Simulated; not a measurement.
# Cr2C (P-3m1): notebook, part 2 of 2

## 5. Single point, PBEsol, collinear spin, ferromagnetic start

File input.yaml:

```yaml
crystal:
  lattice:
    - [2.815536182, 0.0, 0.0]
    - [-1.407768091, 2.4383258589, 0.0]
    - [0.0, 0.0, 4.23091597]
  atoms:
    - { symbol: Cr, position: [0.3333333333, 0.6666666667, 0.7532927], spin: 4.5 }
    - { symbol: Cr, position: [0.6666666667, 0.3333333333, 0.2467073], spin: 4.5 }
    - { symbol: C, position: [0.0, 0.0, 0.5] }
hamiltonian:
  xc: pbesol
  pseudopotentials: { kind: paw }
magnetization:
  spin_polarized: true
kpoints:
  mp_grid: { grid: [11, 11, 6] }
scf:
  occupations: { method: fermi_dirac, width: 0.05 }
output:
  forces: true
  stress: true
  eigenvalues: true
  write_density: true
  write_potential: true
  elf: true
  volumetric_format: npy
```

Potentials or basis: built-in PAW.

Started as:

```bash
dft run input.yaml --threads 2 --pin off --max-ram 5632MiB --backend cpu --events-out ev --progress --plain --runs-dir out
```

What it wrote:

```text
Warning: RAYON_NUM_THREADS=2 ignored (pool sized by the plan → 2); use --threads N
Engine: dft, aarch64-unknown-linux-gnu
Pseudopotentials: kind: paw
Pseudopotential: Cr, paw, valence charge 14, recommended cutoff 420 eV (normal), Cr.paw
Pseudopotential: C, paw, valence charge 4, recommended cutoff 420 eV (normal), C.paw
Functional definition: PBEsol
  exchange = pbesol_x
  correlation = pbesol_c
Crystal: 3 atoms, lattice volume = 29.046 Å³
Basis set: ecut = 420 eV, 579 PW (Γ), exchange–correlation on 40×40×60 points (8 copies of the dense FFT grid, shifted against one another)
Bands: 25, of which v1, the nominal top of the filled ones, is band 16 counted from 1 (15 counted from 0)
Symmetry: 12 space group operations
Space group: P-3m1 (ITA 164), of the structure as read, at distance tolerance 3.1e-5 Å
Magnetic group: BNS 164.85 (UNI 1315), of the structure as read, at distance tolerance 3.1e-5 Å
k-points: 84 of 726
Non-local potential: Cr, projectors of the file, l = 0: 3, l = 1: 2, l = 2: 3, l = 3: 1
Non-local potential: C, projectors of the file, l = 0: 2, l = 1: 2, l = 2: 1
PAW form: soft (Blöchl's): semilocal exchange-correlation on the pseudo side does not see the compensation charge
PAW frozen core: Cr, regenerated for the run's functional, and the local potential with it (the file was generated under x = pbe(κ = 0.804, μ = 0.2195149727645171), c = pbe(β = 0.06672455060314922))
PAW frozen core: C, regenerated for the run's functional, and the local potential with it (the file was generated under x = pbe(κ = 0.804, μ = 0.2195149727645171), c = pbe(β = 0.06672455060314922))
PAW one-centre angular grid: Cr, 590 points (default); XC on 64 Gauss nodes
PAW one-centre angular grid: C, 110 points (default); XC on 64 Gauss nodes
Initial density: superposition of atomic densities (chi_scale 0.1, normalization cell, long waves kept (reshape's long-wave potential 0.02 eV rms))
Starting moments: Σ|m| = 9 μB on 2 of 3 sites
Initial wavefunctions: pseudopotential atomic-orbital guess
Functional: x = pbesol(κ = 0.804, μ = 0.12345679012345678), c = pbesol(β = 0.046)
SCF iter   1: F=—  HF=-6955.657681 eV  |F-HF|=—  |Δ(HF+E_count)|=         —  Δρ=4.02e-1 (↑4.02e-1 ↓2.09e-1)  dr2=1.95e1  dr2_m=2.31e1  M=0.807 μB ∫|m|=0.895 μB  β_m=0.30  ethr=3.10e-3  ⟨swp⟩=4.2  Hψ=14625  notcnv=0
Mixer restart at iter 1: flushing history
preconditioner: auto → none  [metal: Δε(μ)=0.006 eV  Ē_g=10.171 eV  σ=0.050 eV  W_gap=0.03  n_scr=8 (ndim 8)  ℏωp=27.6 eV  f_vac=0.000  D(μ)=2.08/eV (n_scr^D=22)  sad-step TF]
SCF iter   2: F=—  HF=-6948.666123 eV  |F-HF|=—  |Δ(HF+E_count)|=    6.99e0  Δρ=2.54e-1 (↑2.54e-1 ↓1.64e-1)  dr2=5.16e0  dr2_m=1.12e1  M=0.795 μB ∫|m|=0.884 μB  β_m=0.57  ethr=3.10e-3  ⟨swp⟩=2.7  Hψ=9446  notcnv=0  defer=280
SCF iter   3: F=—  HF=-6945.776145 eV  |F-HF|=—  |Δ(HF+E_count)|=    2.89e0  Δρ=8.30e-2 (↑8.30e-2 ↓3.19e-2)  dr2=1.45e0  dr2_m=7.54e-1  M=0.198 μB ∫|m|=0.256 μB  β_m=0.55  ethr=3.10e-3  ⟨swp⟩=2.2  Hψ=6979  notcnv=0  defer=272
SCF iter   4: F=—  HF=-6945.361111 eV  |F-HF|=—  |Δ(HF+E_count)|=   4.15e-1  Δρ=1.89e-2 (↑9.12e-3 ↓1.89e-2)  dr2=2.46e-1  dr2_m=7.75e-3  M=0.038 μB ∫|m|=0.074 μB  β_m=0.51  ethr=3.10e-3  ⟨swp⟩=2.7  Hψ=7479  notcnv=0  defer=269
SCF iter   5: F=—  HF=-6945.399832 eV  |F-HF|=—  |Δ(HF+E_count)|=   3.87e-2  Δρ=6.39e-3 (↑4.86e-3 ↓6.39e-3)  dr2=2.80e-2  dr2_m=9.61e-4  M=0.009 μB ∫|m|=0.035 μB  β_m=0.67  ethr=7.70e-4  ⟨swp⟩=2.1  Hψ=6727  notcnv=0  defer=274
SCF iter   6: F=—  HF=-6945.429247 eV  |F-HF|=—  |Δ(HF+E_count)|=   2.94e-2  Δρ=2.13e-3 (↑1.45e-3 ↓2.13e-3)  dr2=4.22e-3  dr2_m=4.56e-4  M=-0.003 μB ∫|m|=0.005 μB  β_m=0.67  ethr=8.74e-5  ⟨swp⟩=2.5  Hψ=7552  notcnv=0  defer=274
SCF iter   7: F=—  HF=-6945.428214 eV  |F-HF|=—  |Δ(HF+E_count)|=   1.03e-3  Δρ=1.36e-3 (↑3.31e-4 ↓1.36e-3)  dr2=3.91e-4  dr2_m=1.61e-4  M=0.004 μB ∫|m|=0.006 μB  β_m=0.68  ethr=1.32e-5  ⟨swp⟩=2.4  Hψ=7006  notcnv=0  defer=274
SCF iter   8: F=—  HF=-6945.428173 eV  |F-HF|=—  |Δ(HF+E_count)|=   4.13e-5  Δρ=1.77e-4 (↑7.61e-5 ↓1.77e-4)  dr2=3.47e-6  dr2_m=3.92e-6  M=0.001 μB ∫|m|=0.002 μB  β_m=0.84  ethr=1.22e-6  ⟨swp⟩=2.2  Hψ=5222  notcnv=0  defer=274
SCF iter   9: F=—  HF=-6945.428176 eV  |F-HF|=—  |Δ(HF+E_count)|=   3.44e-6  Δρ=3.28e-5 (↑3.28e-5 ↓2.33e-5)  dr2=1.35e-7  dr2_m=1.60e-7  M=0.000 μB ∫|m|=0.000 μB  β_m=0.92  ethr=1.08e-8  ⟨swp⟩=2.1  Hψ=6900  notcnv=0  defer=274
SCF iter  10: F=—  HF=-6945.428176 eV  |F-HF|=—  |Δ(HF+E_count)|=   7.47e-8  Δρ=9.96e-6 (↑9.96e-6 ↓6.15e-6)  dr2=5.73e-8  dr2_m=4.42e-9  M=0.000 μB ∫|m|=0.000 μB  β_m=0.78  ethr=4.20e-10  ⟨swp⟩=2.3  Hψ=6864  notcnv=0  defer=274
SCF iter  11: F=—  HF=-6945.428176 eV  |F-HF|=—  |Δ(HF+E_count)|=   2.03e-8  Δρ=1.23e-6 (↑1.23e-6 ↓9.00e-7)  dr2=4.86e-10  dr2_m=1.76e-10  M=0.000 μB ∫|m|=0.000 μB  β_m=0.86  ethr=1.79e-10  ⟨swp⟩=2.0  Hψ=5543  notcnv=0  defer=274
SCF iter  12: F=-6945.428176 eV  HF=-6945.428176 eV  |F-HF|=8.59e-10  |Δ(HF+E_count)|=   1.40e-9  Δρ=9.85e-7 (↑9.85e-7 ↓8.98e-7)  dr2=9.80e-10  dr2_m=9.76e-12  M=0.000 μB ∫|m|=0.000 μB  ethr=1.52e-12  ⟨swp⟩=8.3  Hψ=19946  notcnv=0
SCF 1 converged in 12 iterations: F = -6945.428176 eV  dr2 = 9.80e-10
WARN: the starting moments were not kept: the SCF closed with an absolute magnetisation of 3.7e-6 μB, where they sum to 9 μB in size (2 sites). That is at most 0.1 of that sum. Measured as dr2_m measures the in/out step, that magnetisation stands 2.7e-12 eV from none, at or under the dr2_threshold of 1.0e-7 eV: it is no larger than a step whose dr2_m would equal this threshold. The system may hold no moment; this SCF shows only that its start led to no more than that. To try another start: raise the starting moments (crystal.atoms[].spin, magnetization.per_species, magnetization.initial_magnetization, or on a non-collinear deck that types none of these the spinor_matrix: blocks that start its atoms; where the total moment is fixed, keep their sum and leave initial_magnetization as it is; typed ones take the place of any that the run laid by itself, positive ones on a crystal's lanthanoids without a Hubbard term where scf.initial_density.shell_occupations: [] is typed) or, if the notice of its spin-set hold's release reads "site moments contracting" or "site moments show no strong build", lengthen the hold (scf.mixing.spin_hold: { on: { confirm: 4 } }). Each may lead to a state that holds a moment. A second SCF, from the converged charge density, with the starting moments and any scf.initial_density.shell_occupations laid on it anew, would have followed, and was not run: the deck does not ask for one (magnetization.retry_lost_moments is false, the default). To let it run, set magnetization.retry_lost_moments: true and run the deck again, where that key's refused combinations let it; where memory then withholds it, that run's warning says so.
SCF converged after 12 iterations
Magnetization: 0.0000 μB (16.0000 up, 16.0000 down)
Absolute magnetization: 0.0000 μB (∫|ρ↑−ρ↓|, with the PAW one-centre terms)
Spin contamination: 0.0000 ħ² per cell (⟨S²⟩ above its minimum at these occupations)
Per-site moments (μB) at R_I (Å): [(4.6981647439574054e-7, 0.8031439721408864), (4.6981647440653434e-7, 0.8031439721408863), (-1.0096812391161285e-6, 0.8031439721408863)]
Free energy (F): -6945.428176 eV
Harris-Foulkes:  -6945.428176 eV  (|F-HF|=8.59e-10)
Internal energy: -6945.411498 eV  (E = F + TS)
E sigma→0 (E₀):  -6945.419837 eV
Entropy (-TS):   -0.016679 eV (-5.560 meV/atom)
Fermi energy:    18.018354 eV
--- Per-component energies (eV) ---
  E_band       = -299.020809
  E_kinetic    = 777.873453
  E_local      = -2600.414832  (includes V_loc(G=0)·N_el)
  E_nonlocal   = 186.082525
  E_hartree    = 1118.700847
  E_xc         = -327.401626
  E_vxc        = -417.796181  (∫ρ·V_xc dr)
  E_paw        = -2428.203432  (= ΣΔE_a)
  E_vpaw       = -482.169899  (= ΣTr[D̂ρ^β])
  E_aug_tail   = 0.000724  (compensation charges beyond the density's cutoff)
  E_ewald      = -3672.390257
  E_core_change = 0.341100  (= ΣΔE_core)
  E_smearing   = -0.016679  (= −TS)
  E_closure    = 0.000000  (closes the sum)
  Σ components = -6945.428176   (vs F -6945.428176, Δ=0.00e0)
--- Forces (eV/Å), atoms counted from 1 ---
  atom   1  Cr    -0.00000000     0.00000000    -0.21411528
  atom   2  Cr     0.00000000    -0.00000000     0.21411528
  atom   3  C     -0.00000000     0.00000000     0.00000000
  max |Σ_I F_I| component: 2.78e-17 eV/Å
--- Stress (GPa, compression-positive) ---
       -5.567633      -0.000000      -0.000000
       -0.000000      -5.567633       0.000000
       -0.000000       0.000000      -4.534111
  P = ⅓ Tr σ = -5.2231 GPa (-52.231 kbar)
--- Band table (eV; the first three rows and the last of 168) ---
  k-point 0 ↑: bands = ["-53.8042", "-53.6893", "-25.5308", "-25.1351", "-25.1351", "-25.0441", "-25.0441", "-24.9398", "4.3385", "11.3199", "14.0630", "14.0630", "15.5821", "17.1377", "17.1377", "17.1981", "17.2406", "17.2406", "18.4085", "18.4085", "20.5075", "24.1332", "24.1332", "29.0311", "30.4782"]
  k-point 1 ↑: bands = ["-53.7966", "-53.6971", "-25.4926", "-25.1291", "-25.1291", "-25.0501", "-25.0501", "-24.9806", "4.4409", "11.0789", "13.9872", "13.9872", "15.6332", "16.9699", "16.9699", "17.0517", "17.4390", "17.4390", "18.6022", "18.6022", "20.9980", "23.9225", "23.9225", "28.4176", "30.8965"]
  k-point 2 ↑: bands = ["-53.7757", "-53.7182", "-25.3875", "-25.1128", "-25.1128", "-25.0908", "-25.0665", "-25.0665", "4.6634", "10.5892", "13.8553", "13.8553", "15.8418", "16.6641", "16.6641", "16.7291", "17.9893", "17.9893", "18.8047", "18.8047", "21.9443", "23.4909", "23.4909", "27.5631", "31.5527"]
  k-point 83 ↓: bands = ["-53.7017", "-53.7016", "-25.4361", "-25.4347", "-25.3019", "-25.2878", "-25.0442", "-25.0438", "6.8084", "11.7477", "12.3074", "13.2220", "16.0703", "16.1061", "16.3200", "17.6169", "18.4318", "18.6511", "19.9839", "20.2736", "21.6581", "21.9023", "24.4665", "25.4689", "29.1378"]
```

rho_z.tsv:

```text
# z_ang	rho[e/angstrom^3]	rho_spin[e/angstrom^3]
# format = dft-planar-average/11
# lattice	2.815536182	0.000000000	0.000000000
# lattice	-1.407768091	2.438325859	0.000000000
# lattice	0.000000000	0.000000000	4.230915970
# sites	3
# site	24	0.000000000	1.625550573	3.187118115
# site	24	1.407768091	0.812775286	1.043797855
# site	6	0.000000000	0.000000000	2.115457985
0.000000	2.645295e-1	-4.289629e-7
0.141031	2.788739e-1	-3.951333e-7
0.282061	3.399096e-1	-2.969343e-7
0.423092	5.073075e-1	-1.145843e-7
0.564122	8.425267e-1	1.274364e-7
0.705153	1.339073e0	2.939677e-7
[... 22 lines left out ...]
3.948855	3.399096e-1	-2.969343e-7
4.089885	2.788739e-1	-3.951333e-7
```

Run time: 7.9 s. Hardware: 2 threads of Arm Neoverse V1, shared host; peak memory 0.4 GiB.

Results:

| Quantity | Value |
| --- | --- |
| Free energy | -6945.4282 eV |
| Pressure | -5.2 GPa |
| Largest force | 0.214 eV/Å |
| Band gap on the k mesh | none (metal or under the smearing width) |
| Net moment | 0.00 μB per cell |
| Absolute moment | 0.00 μB per cell |

Forces on the atoms (eV/Å):
```
Cr   0.000  0.000 -0.214
Cr   0.000  0.000  0.214
C    0.000  0.000  0.000
```

Stress tensor (GPa, compression positive):
```
-5.57  0.00  0.00
 0.00 -5.57  0.00
 0.00  0.00 -4.53
```

Levels at points of the mesh, in eV from the Fermi level:
Spin up:
```csv
k point,band 14,band 15,band 16,band 17,band 18,band 19
"(0.00, 0.00, 0.00)",-0.88,-0.88,-0.82,-0.78,-0.78,0.39
"(0.00, 0.00, -0.50)",-1.56,-1.48,-1.48,0.37,0.37,0.74
```
Spin down:
```csv
k point,band 12,band 13,band 14,band 15,band 16,band 17,band 18,band 19,band 20,band 21
"(0.00, 0.00, 0.00)",-3.96,-2.44,-0.88,-0.88,-0.82,-0.78,-0.78,0.39,0.39,2.49
"(0.00, 0.00, -0.50)",-4.22,-1.94,-1.56,-1.48,-1.48,0.37,0.37,0.74,0.74,4.41
```

Caveat: the starting moments collapsed, and a magnetic state may lie lower; the PAW data sets come from PBE, with cores solved anew for the run's functional, which leaves a small shift of forces and pressure; the starting moments weren't kept.

## 6. Single point, PBEsol, non-collinear spin, random start

File input.yaml:

```yaml
crystal:
  lattice:
    - [2.815536182, 0.0, 0.0]
    - [-1.407768091, 2.4383258589, 0.0]
    - [0.0, 0.0, 4.23091597]
  atoms:
    - { symbol: Cr, position: [0.3333333333, 0.6666666667, 0.7532927], spin: 2.77, spin_axis: [0.349, 1.627, 2.214] }
    - { symbol: Cr, position: [0.6666666667, 0.3333333333, 0.2467073], spin: 3.39, spin_axis: [-3.047, 0.847, 1.221] }
    - { symbol: C, position: [0.0, 0.0, 0.5] }
hamiltonian:
  xc: pbesol
  pseudopotentials: { kind: paw }
magnetization:
  noncollinear: true
  spin_orbit: false
kpoints:
  mp_grid: { grid: [8, 8, 5] }
scf:
  occupations: { method: fermi_dirac, width: 0.05 }
output:
  forces: true
  stress: true
  eigenvalues: true
  write_density: true
  write_potential: true
  elf: true
  volumetric_format: npy
```

Potentials or basis: built-in PAW.

Started as:

```bash
dft run input.yaml --threads 2 --pin off --max-ram 5632MiB --backend cpu --events-out ev --progress --plain --runs-dir out
```

Wall time 38 s (2 threads of Arm Neoverse V1, shared host); peak memory 0.36 GiB.

Results (log left out):

| Item | Value |
| --- | --- |
| Free energy | -6945.4257 eV |
| Pressure | -5.2 GPa |
| Largest force | 0.224 eV/Å |
| Band gap on the k mesh | none (metal or under the smearing width) |
| Net moment | 0.00 μB per cell |
| Absolute moment | 0.00 μB per cell |

Forces in eV/Å, atoms in the order of the input:
```
Cr   0.000  0.000 -0.224
Cr   0.000  0.000  0.224
C    0.000  0.000  0.000
```

Stress tensor (GPa, compression positive):
```
-4.98  0.00  0.00
 0.00 -4.98  0.00
 0.00  0.00 -5.55
```

Levels at points of the mesh, in eV from the Fermi level:
| k point | band 28 | band 29 | band 30 | band 31 | band 32 | band 33 | band 34 | band 35 | band 36 | band 37 |
| --- | --- | --- | --- | --- | --- | --- | --- | --- | --- | --- |
| (0.00, 0.00, 0.00) | -0.88 | -0.88 | -0.88 | -0.82 | -0.82 | -0.78 | -0.78 | -0.78 | -0.78 | 0.39 |
| (0.00, -0.50, 0.00) | -2.45 | -1.03 | -1.03 | 0.70 | 0.70 | 1.08 | 1.08 | 1.43 | 1.43 | 1.91 |

Moments on the atoms (μB; x, y, z):
```
Cr  0.00 0.00 0.00
Cr  0.00 0.00 0.00
C   0.00 0.00 0.00
```

Caveat: the starting moments collapsed, and a magnetic state may lie lower; the PAW data sets come from PBE, with cores solved anew for the run's functional, which leaves a small shift of forces and pressure; the starting moments weren't kept.
